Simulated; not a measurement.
**SrIn$_{2}$O$_{4}$: computed properties**

Level of theory: DFT PBE, scalar-relativistic, plane waves, PAW.

Cutoff 420 eV; k points 4×8×4 on the computed 28-atom cell (Γ-centred); Gaussian smearing, width 0.02 eV; no spin polarisation.

The structure is relaxed at this level of theory with its symmetry kept. Whether it is the stable form of this composition wasn't checked.

Symmetry: Pnma, No. 62, orthorhombic system. Conventional cell: a = 9.963 Å, b = 3.318 Å, c = 11.651 Å, α = 90.00°, β = 90.00°, γ = 90.00°. Sr (site symmetry m) has 8 O at 2.56 to 2.77 Å as nearest neighbours. In (site symmetry m) has 6 O at 2.18 to 2.27 Å as nearest neighbours. Around In (site symmetry m) lie 6 O at 2.17 to 2.28 Å. O (site symmetry m) is surrounded by 3 In at 2.23 to 2.25 Å. O (site symmetry m) is surrounded by 3 In at 2.24 to 2.27 Å and 2 Sr at 2.56 Å. O (site symmetry m) has 3 In at 2.18 to 2.20 Å as nearest neighbours. O (site symmetry m) is surrounded by 3 In at 2.17 to 2.28 Å.

```
Volume per atom                                                                                                                             : 13.75 Å³
Formation energy from the elements' standard states (uncorrected)                                                                           : -1.940 eV/atom
Kohn–Sham band gap                                                                                                                          : 1.81 eV, indirect from (-0.010, 0.188, 0.406) to Γ
Löwdin character of the top 1 eV of the valence band                                                                                        : O 2p 94 %
Löwdin character of the lowest 1 eV of the conduction band                                                                                  : In 5s 31 %, O 2p 24 %, O 2s 21 %, Sr 5s 16 %
Electron masses at the edge by Cartesian direction of the standard setting (m_e; degenerate bands sorted by energy; no spin-orbit coupling) : x: 0.23; y: 0.22; z: 0.26
Hole masses at the edge by Cartesian direction of the standard setting (m_e; degenerate bands sorted by energy; no spin-orbit coupling)     : x: 22; y: 2.6; z: 1.1
```

Cost: 3 runs of about 61 core-minutes in all, on Arm Neoverse V1 (shared hosts).